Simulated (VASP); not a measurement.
MgTe, 2 atoms in the cell. The structure is cubic, space group Fm-3m (No. 225). Conventional cell: a = 5.906 Å, b = 5.906 Å, c = 5.906 Å, α = 90.00°, β = 90.00°, γ = 90.00°. Around Mg (site symmetry m-3m) lie 6 Te at 2.95 Å. Te (site symmetry m-3m) is surrounded by 6 Mg at 2.95 Å. The cell comes from a database or a generator and needn't be the stable form of this composition.

* Program: VASP 6.6.1
* Task: single point
* Functional: PBEsol
* Potentials or basis: VASP PAW PBE potentials, release 64 (Mg, Te)
* Cutoff: 520 eV
* k mesh: 10 × 10 × 10
* Occupations: gaussian, width 0.02 eV
* Spin: no spin polarisation
* Dipole correction: no
* Further INCAR settings: ALGO = Normal; EDIFF = 1e-06; NBANDS = 11

Potentials or basis: VASP PAW PBE potentials, release 64 (Mg, Te).

Launch:

```console
$ cat potpaw_PBE.64/Mg/POTCAR potpaw_PBE.64/Te/POTCAR > POTCAR
$ mpirun -np 1 vasp_std > vasp.out
```

Hardware: 1 thread of AMD EPYC 9R14 (Zen 4), with other jobs on the host.

How long does it take, and how much memory?

It took 13 s on 1 thread of AMD EPYC 9R14 (Zen 4), on a shared host, peak memory 0.16 GiB. Counts: scf iterations 11, k points 47.
